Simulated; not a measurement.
## Spin–orbit splittings in ZnPd

```xyz
2
Lattice="2.8991 0.0000 0.0000 0.0000 2.8991 0.0000 0.0000 0.0000 3.3460" Properties=species:S:1:pos:R:3 pbc="T T T"
Zn    1.4496    1.4496    1.6730
Pd    0.0000    0.0000    0.0000
```

Atom numbers follow the list: Zn1, Pd2.

The cell is COD entry 1538775, as deposited and not checked against the literature; nothing was relaxed.

Spin polarisation is left out, and whether a magnetic state lies lower isn't shown here.

Methods: DFT, PBE, all-electron LAPW, scalar-relativistic; DFT, PBE, all-electron LAPW, Dirac equation with spin-orbit coupling.

Settings: a Γ-centred 14×14×12 k mesh, Fermi–Dirac smearing of 0.08 eV, basis error target 1 meV/atom, no spin polarisation.

Levels between -4 and 3 eV, each run counted from its own valence-band top where it has a gap, else its Fermi level. Scalar levels are listed once for both spins; with the coupling every spinor state is counted. Levels near the edges of the range can cross them.

Question: At Γ (0.000, 0.000, 0.000) the scalar-relativistic levels are -3.77, -1.97 (×2), -1.66. What are they with spin–orbit coupling?

Answer: -3.79 (×2), -2.06 (×2), -1.93 (×2), -1.59 (×2).

Run times: of two timed runs behind this (inputs of 2 atoms), the shorter took 42 s of wall time and the longer 5 min, on one thread (processor not recorded). The program was a development build.
